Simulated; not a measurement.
**Comparing deformations in BP**

Computed with DFT r2SCAN, scalar-relativistic, plane waves, PAW. Settings: plane waves to 500 eV, k-mesh 10×10×10 (Γ-centred), Gaussian smearing 0.05 eV. No spin polarisation. Energies are free energies at this smearing, counted from the undisturbed cell; pressure is positive in compression.

Zero of the scan (as given, not relaxed at this level; it stands at -0.2 GPa):

```
B P
1.0
     0.00000    2.26900    2.26900
     2.26900    0.00000    2.26900
     2.26900    2.26900    0.00000
B P
1 1
Direct
  0.00000 0.00000 0.00000
  0.75000 0.75000 0.75000
```

The cell is strained by ε times a Voigt pattern (xx, yy, zz, yz, xz, xy; engineering shear) with fractional coordinates fixed. τ = (1/V0) dE/dε comes from the stress tensor. Of each scan, only the three points used here are listed.

| pattern | ε | τ (GPa) |
| --- | --- | --- |
| (0, 1, 0, 0, 0, 0) | -0.0150 | -5.34 |
| (0, 1, 0, 0, 0, 0) | 0.0000 | 0.16 |
| (0, 1, 0, 0, 0, 0) | 0.0150 | 5.48 |
| (0, 0, 0, 0, 1, 0) | -0.0025 | -0.53 |
| (0, 0, 0, 0, 1, 0) | 0.0000 | 0.00 |
| (0, 0, 0, 0, 1, 0) | 0.0025 | 0.53 |
| (1, 1, 0, 0, 0, 0) | -0.0050 | -4.08 |
| (1, 1, 0, 0, 0, 0) | 0.0000 | 0.33 |
| (1, 1, 0, 0, 0, 0) | 0.0050 | 4.60 |

**Question.** Which constants do the scans give, and which deformation costs least for the same size of strain tensor?

**Answer.** The slope dτ/dε at zero (parabola through three points) is pᵀCp: (0, 1, 0, 0, 0, 0) gives C11 = 361 GPa; (0, 0, 0, 0, 1, 0) gives C44 = 213 GPa; (1, 1, 0, 0, 0, 0) gives 2(C11 + C12) = 868 GPa. The size of the strain tensor, ε:ε, is ε² times 1.0, 0.5, 2.0. Per unit of it the stiffnesses are 361, 427, 434 GPa, so (0, 1, 0, 0, 0, 0) is the softest of these: at ε:ε = (1 %)² the quadratic term costs 1.31 meV/atom against 1.58 for the stiffest. These are clamped-ion values.

**Question.** What else follows for this cubic crystal?

**Answer.** From the unrounded slopes C11 = 360.6 and C12 = 73.2 GPa, so B = (C11 + 2 C12)/3 = 169 GPa and the Poisson ratio for a pull along a cube edge is C12/(C11 + C12) = 0.17.

**Question.** How anisotropic is this cubic crystal?

**Answer.** Zener's ratio 2 C44/(C11 − C12) = 1.49 with clamped ions; it is 1 for an isotropic solid.

Forces appear on the atoms along this scan, and letting them relax would lower the energy and soften the response.

Run times: 27 of the runs behind this (r2SCAN single point; inputs of 2 atoms) took 2.9 to 19 s of wall time each (median 7 s), on one thread of AMD EPYC 7R43 (Zen 3) or Intel Xeon at 2.5 GHz (Skylake/Cascade Lake). Launch command: `dft run input.yaml --threads 1 --pin off --max-ram 2560MiB --backend cpu --events-out ev --progress --plain --runs-dir out`. The hosts were shared, so the times are rough. The program was a development build.
